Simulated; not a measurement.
A relaxation computed with an electronic-structure code, from input to last step.

```yaml
crystal:
  lattice:
    - [4.2692735874, 0.0, 0.0]
    - [0.0, 4.257229263, 0.0]
    - [0.0, 0.0, 2.8121420791]
  atoms:
    - { symbol: Co, position: [0.7439186813, 0.6470255829, 0.0] }
    - { symbol: Co, position: [0.2439186813, 0.8529744171, 0.5] }
    - { symbol: Co, position: [0.2560813187, 0.3529744171, 0.0] }
    - { symbol: Co, position: [0.7560813187, 0.1470255829, 0.5] }
    - { symbol: C, position: [0.0, 0.0, 0.0] }
    - { symbol: C, position: [0.5, 0.5, 0.5] }
basis:
  ecutwfc: 420
kpoints:
  mp_grid: { grid: [8, 8, 12] }
hamiltonian:
  xc: pbesol
scf:
  occupations: { method: gaussian, width: 0.1 }
output:
  forces: true
  stress: true
  eigenvalues: true
relax:
  adjacent_minimum: "off"
  f_tol: 0.01
  max_steps: 30
  cell: { stress_tol: 0.1, fix: [volume] }
```

```bash
dft run input.yaml --threads 1 --pin off --max-ram 2560MiB --backend cpu --events-out ev --progress --plain --runs-dir out
```

Theory: DFT PBEsol, scalar-relativistic, plane waves, PAW.

The volume is held at 0.97 times that of the relaxed cell.

Of 5 frames 4 are shown, positions in Å and forces in eV/Å; the SCF threshold varies from step to step. Steps run on the plane waves of an earlier cell, with a Pulay correction in the pressure. The basis is chosen afresh for the last frame, the zero of the energies, and at times for earlier ones too; energy and pressure step there, also at an unchanged geometry. Spin polarisation was left out; whether the Co atoms would carry moments isn't shown by this run.

```xyz
6
Lattice="4.2693 0.0000 0.0000 0.0000 4.2572 0.0000 0.0000 0.0000 2.8121" Properties=species:S:1:pos:R:3:forces:R:3 pbc="T T T" step=1 free_energy_over_end_meV_per_atom=0.56 pressure_GPa=10.14
Co    3.1760    2.7545    0.0000    0.1380    0.0008    0.0000
Co    1.0414    3.6313    1.4061    0.1380   -0.0008    0.0000
Co    1.0933    1.5027    0.0000   -0.1380   -0.0008    0.0000
Co    3.2279    0.6259    1.4061   -0.1380    0.0008    0.0000
C     0.0000    0.0000    0.0000    0.0000    0.0000    0.0000
C     2.1346    2.1286    1.4061    0.0000    0.0000    0.0000
6
Lattice="4.2686 0.0000 0.0000 0.0000 4.2586 0.0000 0.0000 0.0000 2.8117" Properties=species:S:1:pos:R:3:forces:R:3 pbc="T T T" step=2 free_energy_over_end_meV_per_atom=0.32 pressure_GPa=9.96
Co    3.1787    2.7536    0.0000    0.0981   -0.0049    0.0000
Co    1.0444    3.6343    1.4058    0.0981    0.0049    0.0000
Co    1.0899    1.5050    0.0000   -0.0981    0.0049    0.0000
Co    3.2242    0.6243    1.4058   -0.0981   -0.0049    0.0000
C     0.0000    0.0000    0.0000    0.0000    0.0000    0.0000
C     2.1343    2.1293    1.4058    0.0000    0.0000    0.0000
6
Lattice="4.2713 0.0000 0.0000 0.0000 4.2550 0.0000 0.0000 0.0000 2.8123" Properties=species:S:1:pos:R:3:forces:R:3 pbc="T T T" step=3 free_energy_over_end_meV_per_atom=0.01 pressure_GPa=9.45
Co    3.1897    2.7439    0.0000   -0.0106   -0.0092    0.0000
Co    1.0540    3.6386    1.4061   -0.0106    0.0092    0.0000
Co    1.0817    1.5111    0.0000    0.0106    0.0092    0.0000
Co    3.2173    0.6164    1.4061    0.0106   -0.0092    0.0000
C     0.0000    0.0000    0.0000    0.0000    0.0000    0.0000
C     2.1357    2.1275    1.4061    0.0000    0.0000    0.0000
6
Lattice="4.2722 0.0000 0.0000 0.0000 4.2535 0.0000 0.0000 0.0000 2.8127" Properties=species:S:1:pos:R:3:forces:R:3 pbc="T T T" step=5 free_energy_over_end_meV_per_atom=0.00 pressure_GPa=9.45
Co    3.1901    2.7421    0.0000   -0.0037   -0.0019    0.0000
Co    1.0541    3.6381    1.4064   -0.0037    0.0019    0.0000
Co    1.0820    1.5114    0.0000    0.0037    0.0019    0.0000
Co    3.2181    0.6154    1.4064    0.0037   -0.0019    0.0000
C     0.0000    0.0000    0.0000    0.0000    0.0000    0.0000
C     2.1361    2.1267    1.4064    0.0000    0.0000    0.0000
```

Time: 2.1 min on 1 thread of Arm Neoverse V2, with other jobs on the host, peak memory 0.56 GiB.